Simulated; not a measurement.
**Polymorphs of Sb2Os**

Computed with DFT PBE, scalar-relativistic, plane waves, PAW. All cells share a 420 eV cutoff and Γ-centred k meshes spaced at most 0.3 Å⁻¹ (0.19 for metals, 2π included).

These are static lattice energies at zero pressure. Larger cells and other orderings weren't all tried, so the list isn't exhaustive. The k mesh leaves about 4 meV/atom of noise in metals. Spin–orbit coupling is left out. No run is spin-polarised.

```csv
#,started from,space group,atoms,V (Å³/atom),ΔE (meV/atom),gap on mesh (eV)
1,database cell,Pnnm (No. 58),6,22.1,0,0.35
2,fluorite type,Fm-3m (No. 225),3,22.3,170,0.00
3,rutile type,P4_2/mnm (No. 136),6,25.3,251,0.00
4,cuprite type,Pn-3m (No. 224),6,31.2,787,0.00
5,sites of a reported Li2Pt cell,P6/mmm (No. 191),3,21.7,1274,0.00
```

The lowest structure: Space group Pnnm (No. 58), orthorhombic, a = 6.015 Å, b = 6.763 Å, c = 3.254 Å. Sb has 3 Os at 2.66–2.69 Å, 1 Sb at 2.91 Å and 2 Sb at 3.25 Å; Os is coordinated by 6 Sb at 2.66–2.69 Å and 2 Os at 3.25 Å. Its energy against the elements is 0.010 eV/atom. Formation energies are uncorrected and refer to the lowest elemental structures computed at the same level.

```
Sb Os
1.0
     6.01500    0.00000    0.00000
     0.00000    6.76348    0.00000
     0.00000    0.00000    3.25405
Sb Os
4 2
Cartesian
  1.0924 2.4207 0.0000
  4.9226 4.3428 0.0000
  4.0999 0.9610 1.6270
  1.9151 5.8025 1.6270
  0.0000 0.0000 0.0000
  3.0075 3.3817 1.6270
```

The second: Space group Fm-3m (No. 225), cubic, a = 6.443 Å. Around Sb lie 4 Os at 2.79 Å and 6 Sb at 3.22 Å; Os is coordinated by 8 Sb at 2.79 Å.

Timing: 11 of the runs behind this (inputs of 2 to 6 atoms) needed 9.8 s to 6.9 min of wall time each (median 38 s), on 1 to 2 threads of Arm Neoverse V1 or Intel Xeon 6975P-C (Granite Rapids), where recorded. Launch command of the longest: `dft run input.yaml --threads 1 --pin off --max-ram 2560MiB --backend cpu --events-out ev --progress --plain --runs-dir out`. Some hosts were shared, and the program was a development build.
